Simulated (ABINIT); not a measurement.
The system is CaF2 (Fluorite).

```xyz
3
Lattice="0.0000 2.7310 2.7310 2.7310 0.0000 2.7310 2.7310 2.7310 0.0000" Properties=species:S:1:pos:R:3 pbc="T T T"
Ca    0.0000    0.0000    0.0000
F     4.0965    4.0965    4.0965
F     1.3655    1.3655    1.3655
```

Base run:

```yaml
Program: ABINIT 10.8.3 (patched build)
Functional: AM05
Potentials_or_basis: JTH PAW PBE v2.0
Cutoff: 626 eV
k_mesh: 8 × 8 × 8
Occupations: fermi-dirac, width 0.05 eV
Spin: no spin polarisation
```

Its results: band gap on the k mesh 7.34 eV, indirect (least direct gap 7.60 eV); pressure -0.7 GPa.

Task: After a change of settings the same cell gave: band gap on the k mesh 7.27 eV, indirect (least direct gap 7.52 eV); pressure 1.3 GPa. Which change was it?
A. functional from AM05 to LDA; potentials or basis from JTH PAW PBE v2.0 to PseudoDojo NC SR LDA v0.4 stringent; cutoff from 626 eV to 1143 eV
B. functional from AM05 to RPBE
C. functional from AM05 to BP86
D. functional from AM05 to LDA; potentials or basis from JTH PAW PBE v2.0 to PseudoDojo NC SR LDA v0.4.1 standard; cutoff from 626 eV to 1143 eV

Result: C.

Caveats: the PAW data sets were made with another functional, which shifts forces and pressure a little.

Timing: 12 timed runs behind this (inputs of 3 atoms) needed 8.6 s to 3.6 min of wall time each (median 78 s), on one thread of Arm Neoverse V1 or Arm Neoverse V2. Among them: PBE single point (2 runs), 8.6 to 35 s each; RPBE band structure, 59 s; AM05 band structure, 66 s; LDA band structure (2 runs), 2.5 to 2.8 min each. This isn't a like-for-like benchmark. The hosts were shared with other jobs.
